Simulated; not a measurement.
Input and command of a plane-wave DFT calculation:

```yaml
crystal:
  lattice:
    - [4.8271903452, -4.8271903452, 0.0]
    - [4.8271903452, 4.8271903452, 0.0]
    - [-4.8271903452, 0.0, 6.4763045089]
  atoms:
    - { symbol: V, position: [0.1265435035, 0.6252962572, 0.2491379804], spin: 4.0 }
    - { symbol: Sn, position: [0.3720294846, 0.8707814517, 0.7401011547] }
    - { symbol: Sn, position: [0.6265587928, 0.1253040566, 0.2491397451] }
    - { symbol: Sn, position: [0.881068479, 0.3798143537, 0.7581776909] }
    - { symbol: Sn, position: [0.5037703876, 0.5025253454, 0.0035852604] }
    - { symbol: Sn, position: [0.7493191017, 0.7480767285, 0.4946938761] }
    - { symbol: Sn, position: [0.0017963187, 0.0005296467, -0.0003875876] }
    - { symbol: Sn, position: [0.2513175858, 0.2500639308, 0.4986671659] }
    - { symbol: O, position: [0.8277614117, 0.6252968796, 0.2491404177] }
    - { symbol: O, position: [0.0685245983, 0.8744970191, 0.7475400507] }
    - { symbol: O, position: [0.3215062439, 0.1252991638, 0.2491403823] }
    - { symbol: O, position: [0.5701239099, 0.3761008958, 0.7507371209] }
    - { symbol: O, position: [0.4253459257, 0.6253018423, 0.249137248] }
    - { symbol: O, position: [0.6829859896, 0.8745065834, 0.7475439824] }
    - { symbol: O, position: [0.931605598, 0.1253059188, 0.2491378457] }
    - { symbol: O, position: [0.1845828916, 0.3761112743, 0.750737027] }
    - { symbol: O, position: [0.005694711, 0.3124614437, 0.0074094244] }
    - { symbol: O, position: [0.2474251648, 0.5541974283, 0.4908619213] }
    - { symbol: O, position: [0.5007409095, 0.8069122264, -0.0024964215] }
    - { symbol: O, position: [0.7523805059, 0.0585465739, 0.5007773905] }
    - { symbol: O, position: [0.0056934515, 0.6964038785, 0.0074161731] }
    - { symbol: O, position: [0.24741935, 0.9381365712, 0.4908695107] }
    - { symbol: O, position: [0.5007305074, 0.1920556758, -0.0024994067] }
    - { symbol: O, position: [0.7523750953, 0.4436931856, 0.5007783631] }
  host:
    lattice:
      - [4.8271903452, 0.0, 0.0]
      - [0.0, 4.8271903452, 0.0]
      - [0.0, 0.0, 3.2381522545]
    atoms:
      - { symbol: Sn, position: [0.5, 0.5, 0.5] }
      - { symbol: Sn, position: [0.0, 0.0, 0.0] }
      - { symbol: O, position: [0.1934234766, 0.8065765234, 0.5] }
      - { symbol: O, position: [0.8065765234, 0.1934234766, 0.5] }
      - { symbol: O, position: [0.3065765234, 0.3065765234, 0.0] }
      - { symbol: O, position: [0.6934234766, 0.6934234766, 0.0] }
total_charge: -1
basis:
  ecutwfc: 420
  xc_grid: 2
kpoints:
  mp_grid: { grid: [3, 3, 3], shift: [0.0, 0.0, 0.0] }
hamiltonian:
  xc: pbe
scf:
  occupations: { method: gaussian, width: 0.01 }
output:
  forces: true
  stress: false
  eigenvalues: true
  populations: true
  charged_corrections:
    defect_position: [0.125, 0.625, 0.25]
    epsilon: [[14.0248, 0.0, 0.0], [0.0, 14.0248, 0.0], [0.0, 0.0, 10.8937]]
  write_density: true
  write_potential: true
  elf: true
  volumetric_format: npy
magnetization:
  spin_polarized: true
relax:
  adjacent_minimum: "off"
  f_tol: 0.025
  max_steps: 45
```

```bash
dft run input.yaml --threads 4 --pin off --max-ram 10240MiB --backend cpu --events-out ev --progress --plain --runs-dir out
```

Processor: Arm Neoverse V1, 4 threads, on a host shared with other jobs.

Task: Estimate time, memory and problem size.

Result: About 2.2 min on 4 threads of Arm Neoverse V1, with other jobs on the host, peak memory 1.6 GiB. It solves 130 bands at 14 k points (the mesh reduced by symmetry) with about 5921 plane waves, in 15 SCF iterations over 2 ionic steps.
